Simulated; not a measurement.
Input and command of a calculation (plane waves; scalar-relativistic PAW potentials unless the input names others):

```yaml
crystal:
  lattice:
    - [10.9723156832, 0.0, 0.0]
    - [0.0, 3.9525930059, 0.0]
    - [0.0, 0.0, 4.1862428231]
  atoms:
    - { symbol: Sn, position: [0.6178161505, 0.25, 0.3900533716] }
    - { symbol: Sn, position: [0.3821838495, 0.75, 0.6099466284] }
    - { symbol: Sn, position: [0.8821838495, 0.75, 0.8900533716] }
    - { symbol: Sn, position: [0.1178161505, 0.25, 0.1099466284] }
    - { symbol: S, position: [0.3540578601, 0.25, 0.0265660474] }
    - { symbol: S, position: [0.6459421399, 0.75, 0.9734339526] }
    - { symbol: S, position: [0.1459421399, 0.75, 0.5265660474] }
    - { symbol: S, position: [0.8540578601, 0.25, 0.4734339526] }
basis:
  ecutwfc: 420
kpoints:
  mp_grid: { grid: [4, 8, 6] }
hamiltonian:
  xc: lda
scf:
  occupations: { method: gaussian, width: 0.02 }
  max_iter: 5
output:
  forces: true
  eigenvalues: true
  stress: true
```

```bash
dft run input.yaml --threads 4 --pin off --max-ram 8192MiB --backend cpu --events-out ev --progress --plain --runs-dir out
```

Abridged log:
```
Basis set: ecut = 420 eV, 3545 PW (Γ)
Bands: 48, of which v1, the nominal top of the filled ones, is band 40 counted from 1 (39 counted from 0)
Symmetry: 8 space group operations
k-points: 60 of 192
SCF iter   1: F=—  HF=-27000.158491 eV  |F-HF|=—  |Δ(HF+E_count)|=         —  Δρ=7.20e-3  dr2=1.04e-1  ethr=1.77e-3  ⟨swp⟩=7.8  Hψ=12643  notcnv=0
SCF iter   2: F=—  HF=-27000.124254 eV  |F-HF|=—  |Δ(HF+E_count)|=   3.42e-2  Δρ=3.02e-3  dr2=1.09e-2  ethr=1.30e-4  ⟨swp⟩=2.8  Hψ=4934  notcnv=0  defer=175
SCF iter   3: F=—  HF=-27000.120341 eV  |F-HF|=—  |Δ(HF+E_count)|=   3.91e-3  Δρ=7.64e-4  dr2=9.03e-4  ethr=1.36e-5  ⟨swp⟩=6.0  Hψ=14580  notcnv=0
automatic band count: iteration 3 solves 47 bands in place of 48: the levels show a gap, and the empty bands left out lie too high to hold charge; the band table lists the bands solved (type scf.n_extra_bands for more)
SCF iter   4: F=—  HF=-27000.120066 eV  |F-HF|=—  |Δ(HF+E_count)|=   2.75e-4  Δρ=1.85e-4  dr2=4.33e-5  ethr=1.13e-6  ⟨swp⟩=4.4  Hψ=13485  notcnv=0
SCF iter   5: F=—  HF=-27000.120058 eV  |F-HF|=—  |Δ(HF+E_count)|=   7.62e-6  Δρ=3.21e-5  dr2=1.45e-6  ethr=5.42e-8  ⟨swp⟩=6.4  Hψ=14075  notcnv=0
automatic band count: iteration 5 solves 48 bands in place of 47: the SCF can't look for a level among the bands left out, or has no iteration left to take one in, so it keeps every band
```

**Question.** What should be changed?

**Answer.** The fault is too few SCF iterations (scf.max_iter: not typed → 5, the first being the value of the sound run). Setting it back cures it. The log, from which this was withheld above, says: «Error: did not converge after 5 iterations: dr2 = 1.45e-6 (threshold 1.00e-7), under the density mixer `msr1`, which `scf.mixing.algorithm: auto` chose by the deck's other keys (type `scf.mixing.algorithm: msr1` to keep it); raise `scf.max_iter`, which need not help a stalled SCF, or adjust the mixing (`scf.mixing`) or, under a smearing, its width (`scf.occupations.width` …» The run stopped without converging. A reference run on usual settings, whose relaxation ended at this geometry, converged, and the end of its own relaxation has pressure 0.01 GPa, largest force 0.005 eV/Å, gap on the mesh 0.66 eV.

The run took 4.3 s on 4 threads of Intel(R) Xeon(R) 6975P-C (Granite Rapids) (shared host), peak memory 0.72 GiB.